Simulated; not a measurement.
**Which functional gave which column?**

ZnS in space group F-43m was relaxed by PAW and its elastic moduli (Hill averages, relaxed ions; θ_D from sound speeds over directions) computed by all-electron LAPW, scalar-relativistic, once under each of LDA, PBEsol, r²SCAN.

```
        quantity            A            B            C
volume (Å³/atom)        19.20        19.56        18.58
            cell  a = 5.356 Å  a = 5.389 Å  a = 5.297 Å
               B     79.1 GPa     78.9 GPa     86.6 GPa
               G     34.8 GPa     35.8 GPa     37.4 GPa
             C11      107 GPa      108 GPa      117 GPa
             C44     48.5 GPa     50.1 GPa     52.1 GPa
               ν        0.308        0.303        0.311
             θ_D        353 K        359 K        364 K
```

Problem. Which column belongs to which functional?

Solution. A is PBEsol, B is r²SCAN, C is LDA. The volumes rise from LDA over PBEsol to r²SCAN here. LDA's overbinding makes it the smallest as a rule; the order of the other two is common but has exceptions.

Settings: (A) k mesh 8×8×8, strains of ±0.008, fixed occupations, basis error target 0.5 meV/atom. (B) k mesh 8×8×8, strains of ±0.008, fixed occupations, basis error target 1 meV/atom. (C) k mesh 8×8×8, strains of ±0.008, fixed occupations, basis error target 1 meV/atom.

Caveats: constants at zero field, no piezoelectric stiffening.

Wall time of the runs with 2 atoms in the input: PBEsol elastic-constant run, 69 s on one thread of AMD EPYC 9R45 (Zen 5); r2SCAN elastic-constant run, 4.4 min on one thread of Arm Neoverse V1; LDA elastic-constant run, 6.9 min on one thread of Arm Neoverse N1. The times give a sense of scale, and aren't a controlled comparison. The hosts were shared, and the program was a development build.
